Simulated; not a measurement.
# Nb2AsC (P6_3/mmc): band structure with PBEsol

Aim: the band structure of Nb2AsC with PBEsol.

Everything below comes from runs of the program. Logs are shortened: lines on timing, memory, paths and dates and some standing lists are left out, and cuts for length are marked.

## Step 1: Starting point

Symmetry: P6_3/mmc, No. 194, hexagonal system. The conventional cell has a = 3.357 Å, b = 3.357 Å, c = 11.932 Å, α = 90.00°, β = 90.00°, γ = 120.00°. Nb (site symmetry 3m) has 3 C at 2.24 Å as nearest neighbours. As (site symmetry -6m2) is surrounded by 6 Nb at 2.68 Å. C (site symmetry -3m) has 6 Nb at 2.24 Å as nearest neighbours.

The cell comes from a database or a generator and needn't be the stable form of this composition.

## Step 2: Band structure, PBEsol

Input file input.yaml:

```yaml
crystal:
  lattice:
    - [3.3572416771, 0.0, 0.0]
    - [-1.6786208385, 2.907456579, 0.0]
    - [0.0, 0.0, 11.93195637]
  atoms:
    - { symbol: Nb, position: [0.3333333333, 0.6666666667, 0.09466616] }
    - { symbol: Nb, position: [0.6666666667, 0.3333333333, 0.59466616] }
    - { symbol: Nb, position: [0.6666666667, 0.3333333333, 0.90533384] }
    - { symbol: Nb, position: [0.3333333333, 0.6666666667, 0.40533384] }
    - { symbol: As, position: [0.3333333333, 0.6666666667, 0.75] }
    - { symbol: As, position: [0.6666666667, 0.3333333333, 0.25] }
    - { symbol: C, position: [0.0, 0.0, 0.0] }
    - { symbol: C, position: [0.0, 0.0, 0.5] }
hamiltonian:
  xc: pbesol
  pseudopotentials: { kind: paw }
kpoints:
  mp_grid: { grid: [9, 9, 3] }
  band_path:
    path:
      - [[0.0, 0.0, 0.0], [0.5, 0.0, 0.0], [0.3333333333, 0.3333333333, 0.0], [0.0, 0.0, 0.0], [0.0, 0.0, 0.5], [0.5, 0.0, 0.5], [0.3333333333, 0.3333333333, 0.5], [0.0, 0.0, 0.5]]
      - [[0.5, 0.0, 0.5], [0.5, 0.0, 0.0]]
      - [[0.3333333333, 0.3333333333, 0.0], [0.3333333333, 0.3333333333, 0.5]]
    npoints: 10
scf:
  occupations: { method: fermi_dirac, width: 0.05 }
  n_extra_bands: 20
output:
  forces: true
  stress: true
  eigenvalues: true
  fatbands: true
```

Potentials or basis: built-in PAW.

Started as:

```sh
dft run input.yaml --threads 4 --pin off --max-ram 11264MiB --backend cpu --events-out ev --progress --plain --runs-dir out
```

Output:

```text
Warning: RAYON_NUM_THREADS=4 ignored (pool sized by the plan → 4); use --threads N
scf.n_extra_bands = 20 over 45 filled bands (N_el = 90.0): the run solves 65 bands
Engine: dft, aarch64-unknown-linux-gnu
Pseudopotentials: kind: paw
Pseudopotential: Nb, paw, valence charge 13, recommended cutoff 420 eV (normal), Nb.paw
Pseudopotential: As, paw, valence charge 15, recommended cutoff 420 eV (normal), As.paw
Pseudopotential: C, paw, valence charge 4, recommended cutoff 420 eV (normal), C.paw
Functional definition: PBEsol
  exchange = pbesol_x
  correlation = pbesol_c
Crystal: 8 atoms, lattice volume = 116.468 Å³
Basis set: ecut = 420 eV, 2283 PW (Γ), exchange–correlation on 48×48×160 points (8 copies of the dense FFT grid, shifted against one another)
Bands: 65, of which v1, the nominal top of the filled ones, is band 45 counted from 1 (44 counted from 0)
Symmetry: 24 space group operations
Space group: P63/mmc (ITA 194), of the structure as read, at distance tolerance 4.9e-5 Å
k-points: 24 of 243
Non-local potential: Nb, projectors of the file, l = 0: 3, l = 1: 2, l = 2: 2, l = 3: 1
Non-local potential: As, projectors of the file, l = 0: 2, l = 1: 2, l = 2: 3, l = 3: 1
Non-local potential: C, projectors of the file, l = 0: 2, l = 1: 2, l = 2: 1
PAW form: soft (Blöchl's): semilocal exchange-correlation on the pseudo side does not see the compensation charge
PAW frozen core: Nb, regenerated for the run's functional, and the local potential with it (the file was generated under x = pbe(κ = 0.804, μ = 0.2195149727645171), c = pbe(β = 0.06672455060314922))
PAW frozen core: As, regenerated for the run's functional, and the local potential with it (the file was generated under x = pbe(κ = 0.804, μ = 0.2195149727645171), c = pbe(β = 0.06672455060314922))
PAW frozen core: C, regenerated for the run's functional, and the local potential with it (the file was generated under x = pbe(κ = 0.804, μ = 0.2195149727645171), c = pbe(β = 0.06672455060314922))
PAW one-centre angular grid: Nb, 590 points (default); XC on 64 Gauss nodes
PAW one-centre angular grid: As, 590 points (default); XC on 64 Gauss nodes
PAW one-centre angular grid: C, 110 points (default); XC on 64 Gauss nodes
Initial density: superposition of atomic densities (neutral atoms: chi_scale 0, normalization atom), corrected by the library's trained network
Initial wavefunctions: pseudopotential atomic-orbital guess
Functional: x = pbesol(κ = 0.804, μ = 0.12345679012345678), c = pbesol(β = 0.046)
SCF iter   1: F=—  HF=-28107.041760 eV  |F-HF|=—  |Δ(HF+E_count)|=         —  Δρ=6.69e-3  dr2=7.21e-2  ethr=1.77e-3  ⟨swp⟩=5.4  Hψ=6011  notcnv=0  defer=85
preconditioner: auto → Kerker (q_TF=auto, 2.614 Å⁻¹)  [metal: Δε(μ)=0.057 eV  Ē_g=8.942 eV  σ=0.050 eV  W_gap=0.28  n_scr=38 (ndim 8)  ℏωp=21.2 eV  f_vac=0.000  D(μ)=3.82/eV (n_scr^D=38)]
SCF iter   2: F=—  HF=-28107.032402 eV  |F-HF|=—  |Δ(HF+E_count)|=   9.36e-3  Δρ=3.71e-3  dr2=2.63e-2  ethr=8.02e-5  ⟨swp⟩=1.0  Hψ=1805  notcnv=0  defer=151
SCF iter   3: F=—  HF=-28107.028144 eV  |F-HF|=—  |Δ(HF+E_count)|=   4.26e-3  Δρ=4.44e-4  dr2=7.80e-4  ethr=2.92e-5  ⟨swp⟩=2.0  Hψ=1818  notcnv=0  defer=151
SCF iter   4: F=—  HF=-28107.027975 eV  |F-HF|=—  |Δ(HF+E_count)|=   1.69e-4  Δρ=2.39e-4  dr2=2.30e-4  ethr=8.66e-7  ⟨swp⟩=2.0  Hψ=2264  notcnv=0  defer=151
SCF iter   5: F=—  HF=-28107.027917 eV  |F-HF|=—  |Δ(HF+E_count)|=   5.81e-5  Δρ=7.97e-5  dr2=9.82e-6  ethr=2.55e-7  ⟨swp⟩=2.0  Hψ=2310  notcnv=0  defer=151
SCF iter   6: F=—  HF=-28107.027888 eV  |F-HF|=—  |Δ(HF+E_count)|=   2.90e-5  Δρ=2.00e-5  dr2=9.21e-7  ethr=1.09e-8  ⟨swp⟩=2.0  Hψ=2304  notcnv=0  defer=151
SCF iter   7: F=-28107.027887 eV  HF=-28107.027887 eV  |F-HF|=1.71e-8  |Δ(HF+E_count)|=   2.37e-7  Δρ=4.54e-6  dr2=3.52e-8  ethr=1.11e-10  ⟨swp⟩=9.2  Hψ=6622  notcnv=0
SCF 1 converged in 7 iterations: F = -28107.027887 eV  dr2 = 3.52e-8
NSCF: frozen V_eff on 93 k-points
SCF converged after 7 iterations
Free energy (F): -28107.027887 eV
Harris-Foulkes:  -28107.027887 eV  (|F-HF|=1.71e-8)
Internal energy: -28106.997727 eV  (E = F + TS)
E sigma→0 (E₀):  -28107.012807 eV
Entropy (-TS):   -0.030161 eV (-3.770 meV/atom)
Fermi energy:    17.020232 eV
--- Per-component energies (eV) ---
  E_band       = -581.599337
  E_kinetic    = 1960.455169
  E_local      = -5784.455293  (includes V_loc(G=0)·N_el)
  E_nonlocal   = -801.563479
  E_hartree    = 2579.784995
  E_xc         = -953.835176
  E_vxc        = -1131.516498  (∫ρ·V_xc dr)
  E_paw        = -15846.004489  (= ΣΔE_a)
  E_vpaw       = 15.906942  (= ΣTr[D̂ρ^β])
  E_aug_tail   = 0.000068  (compensation charges beyond the density's cutoff)
  E_ewald      = -9264.109415
  E_core_change = 2.729894  (= ΣΔE_core)
  E_smearing   = -0.030161  (= −TS)
  E_closure    = -0.000000  (closes the sum)
  Σ components = -28107.027887   (vs F -28107.027887, Δ=0.00e0)
--- Forces (eV/Å), atoms counted from 1 ---
  atom   1  Nb     0.00000000    -0.00000000    -0.35676173
  atom   2  Nb    -0.00000000     0.00000000    -0.35676173
  atom   3  Nb    -0.00000000     0.00000000     0.35676173
  atom   4  Nb     0.00000000    -0.00000000     0.35676173
  atom   5  As     0.00000000    -0.00000000     0.00000000
  atom   6  As    -0.00000000     0.00000000     0.00000000
  atom   7  C      0.00000000    -0.00000000     0.00000000
  atom   8  C      0.00000000     0.00000000     0.00000000
  max |Σ_I F_I| component: 6.71e-17 eV/Å
--- Stress (GPa, compression-positive) ---
       -8.433358       0.000000       0.000000
       -0.000000      -8.433358       0.000000
        0.000000       0.000000      -6.695213
  P = ⅓ Tr σ = -7.8540 GPa (-78.540 kbar)
--- Band table (eV; the first three rows and the last of 24) ---
  k-point 0: bands = ["-38.4463", "-38.4437", "-38.3404", "-38.3377", "-18.7131", "-18.7131", "-18.7130", "-18.7130", "-18.7002", "-18.7002", "-18.7002", "-18.7002", "-18.6836", "-18.6836", "-14.9448", "-14.8882", "-14.4039", "-14.4039", "-14.3989", "-14.3989", "-14.3769", "-14.3141", "-14.2910", "-14.2910", "-14.2860", "-14.2860", "3.6239", "4.2443", "5.1986", "6.2645", "9.9990", "11.2583", "12.2513", "12.2513", "12.4390", "12.4390", "13.2172", "15.1857", "15.5312", "15.5312", "15.8820", "15.8820", "15.8886", "15.8886", "16.0892", "17.2749", "17.3326", "17.3326", "18.0121", "18.0121", "18.4460", "18.4460", "18.8486", "18.8644", "18.8644", "19.5777", "20.9417", "21.2915", "21.2915", "22.2493", "22.2493", "23.2974", "24.0025", "24.3754", "24.3754"]
  k-point 1: bands = ["-38.4456", "-38.4443", "-38.3397", "-38.3383", "-18.7131", "-18.7131", "-18.7130", "-18.7130", "-18.7002", "-18.7002", "-18.7002", "-18.7002", "-18.6836", "-18.6836", "-14.9318", "-14.9036", "-14.4027", "-14.4027", "-14.4002", "-14.4002", "-14.3600", "-14.3287", "-14.2897", "-14.2897", "-14.2872", "-14.2872", "3.7321", "4.0174", "5.5213", "6.0265", "10.2737", "10.8741", "12.2940", "12.2940", "12.3874", "12.3874", "13.6884", "14.5717", "15.6494", "15.6494", "15.8122", "15.8122", "16.0637", "16.0637", "16.5342", "16.6613", "16.6613", "17.0455", "18.4540", "18.4540", "18.7332", "18.7332", "19.0295", "19.0295", "19.0496", "19.4039", "20.2998", "20.2998", "21.3967", "22.4937", "23.1287", "23.1287", "24.0284", "24.0284", "24.2966"]
  k-point 2: bands = ["-38.4395", "-38.4370", "-38.3392", "-38.3366", "-18.7132", "-18.7132", "-18.7116", "-18.7116", "-18.7012", "-18.7011", "-18.7006", "-18.7005", "-18.6830", "-18.6830", "-14.9297", "-14.8752", "-14.4907", "-14.4711", "-14.4227", "-14.4171", "-14.3449", "-14.3220", "-14.3207", "-14.2924", "-14.2912", "-14.2868", "3.8416", "4.3934", "5.3325", "6.2152", "10.2666", "11.4739", "11.7439", "12.2204", "12.3527", "12.5258", "13.8749", "14.7431", "14.7674", "15.3111", "15.5139", "15.5159", "15.6740", "15.7952", "16.0370", "17.2522", "17.2972", "17.6194", "17.8144", "17.8630", "18.4071", "18.9512", "19.0148", "19.0221", "19.6302", "20.2584", "20.4628", "21.2405", "21.6095", "21.9181", "22.3115", "23.4690", "24.0832", "24.0871", "24.8243"]
  k-point 23: bands = ["-38.3553", "-38.3553", "-38.3531", "-38.3531", "-18.7084", "-18.7084", "-18.7068", "-18.7066", "-18.7060", "-18.7060", "-18.7052", "-18.7052", "-18.6786", "-18.6786", "-14.7862", "-14.7862", "-14.7653", "-14.7653", "-14.7544", "-14.7472", "-14.4650", "-14.4576", "-14.3767", "-14.3767", "-14.3501", "-14.3501", "6.1038", "6.1082", "6.2366", "6.2366", "11.5055", "11.5055", "11.7351", "11.7726", "12.2071", "12.2071", "12.6991", "12.6991", "13.3386", "13.4448", "13.4448", "13.5256", "15.6868", "16.5231", "16.6064", "16.6064", "17.6284", "17.6284", "18.9584", "18.9584", "19.0773", "19.6437", "19.6437", "20.1338", "21.1259", "21.1259", "21.4774", "21.6958", "21.9505", "22.1680", "23.0091", "23.0091", "23.9937", "23.9937", "25.7810"]
```

bands.tsv:

```text
[... 115 lines left out ...]
```

It took 11 s on 4 threads of Arm Neoverse V2, shared host; peak memory 0.66 GiB.

What came out:

| Quantity | Value |
| --- | --- |
| Free energy | -28107.0279 eV |
| Pressure | -7.9 GPa |
| Largest force | 0.357 eV/Å |
| Band gap on the k mesh | none (metal or under the smearing width) |

Forces on the atoms (eV/Å):
```
Nb   0.000  0.000 -0.357
Nb   0.000  0.000 -0.357
Nb   0.000  0.000  0.357
Nb   0.000  0.000  0.357
As   0.000  0.000  0.000
As   0.000  0.000  0.000
C    0.000  0.000  0.000
C    0.000  0.000  0.000
```

Levels at the corners of the path, in eV from the Fermi level:
| point | band 41 | band 42 | band 43 | band 44 | band 45 | band 46 | band 47 | band 48 | band 49 | band 50 |
| --- | --- | --- | --- | --- | --- | --- | --- | --- | --- | --- |
| Γ | -1.14 | -1.14 | -1.13 | -1.13 | -0.93 | 0.25 | 0.31 | 0.31 | 0.99 | 0.99 |
| M | -3.30 | -2.78 | -2.01 | -0.89 | 1.20 | 1.29 | 1.34 | 1.61 | 1.62 | 1.67 |
| K | -3.64 | -3.36 | -1.71 | -0.39 | -0.39 | 0.21 | 0.59 | 0.59 | 1.27 | 1.98 |
| Γ | -1.14 | -1.14 | -1.13 | -1.13 | -0.93 | 0.25 | 0.31 | 0.31 | 0.99 | 0.99 |
| A | -1.28 | -1.28 | -0.71 | -0.71 | -0.71 | -0.71 | -0.21 | -0.21 | 1.58 | 1.58 |
| L | -2.98 | -2.98 | -1.51 | -1.51 | 1.30 | 1.30 | 1.53 | 1.53 | 1.94 | 1.94 |
| H | -3.56 | -3.56 | -0.95 | -0.95 | -0.42 | -0.42 | 0.61 | 0.61 | 1.92 | 1.92 |
| A | -1.28 | -1.28 | -0.71 | -0.71 | -0.71 | -0.71 | -0.21 | -0.21 | 1.58 | 1.58 |
| L | -2.98 | -2.98 | -1.51 | -1.51 | 1.30 | 1.30 | 1.53 | 1.53 | 1.94 | 1.94 |
| M | -3.30 | -2.78 | -2.01 | -0.89 | 1.20 | 1.29 | 1.34 | 1.61 | 1.62 | 1.67 |
| K | -3.64 | -3.36 | -1.71 | -0.39 | -0.39 | 0.21 | 0.59 | 0.59 | 1.27 | 1.98 |
| H | -3.56 | -3.56 | -0.95 | -0.95 | -0.42 | -0.42 | 0.61 | 0.61 | 1.92 | 1.92 |

Caveat: the PAW data sets come from PBE, with cores solved anew for the run's functional, which leaves a small shift of forces and pressure.

## Step 3: For comparison

An earlier run on the cell as given: functional PBEsol; potentials or basis built-in PAW; cutoff 420 eV (not typed: the program's choice for these potentials); k mesh 9 × 9 × 3; occupations fermi-dirac, width 0.05 eV; no spin polarisation.

- Pressure: -7.9 GPa
- Largest force: 0.357 eV/Å
- Band gap on the k mesh: none (metal or under the smearing width)
